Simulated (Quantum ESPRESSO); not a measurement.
AlAs: equation of state with PBE

The system is AlAs.

```
As Al
1.0
     0.00000    2.83040    2.83040
     2.83040    0.00000    2.83040
     2.83040    2.83040    0.00000
As Al
1 1
Direct
  0.75000 0.75000 0.75000
  0.00000 0.00000 0.00000
```

```
Program             : Quantum ESPRESSO 7.5
Task                : equation of state
Functional          : PBE
Potentials or basis : SPMS 1.0 PBE
Cutoff              : 952 eV
Density cutoff      : 3810 eV
k mesh              : 8 × 8 × 8
Occupations         : fermi-dirac, width 0.05 eV
Spin                : no spin polarisation
Mixing beta         : 0.5
Most SCF iterations : 120
SCF threshold       : 4e-10 Ry
```

* Equilibrium volume: 23.50 Å³/atom
* Bulk modulus: 67 GPa
* Pressure derivative of the bulk modulus: 4.3

Energy against volume, from the lowest point:
```csv
volume (Å³/atom),energy (meV/atom)
21.314,50.57
21.768,30.58
22.221,16.04
22.675,6.41
23.128,1.21
23.582,0.00
24.035,2.40
```

All runs of the series together: 4 min on 1 thread of Arm Neoverse V1 (shared host).

PBE usually gives volumes a little too large and moduli too small. Zero-point motion and thermal expansion aren't in these numbers.
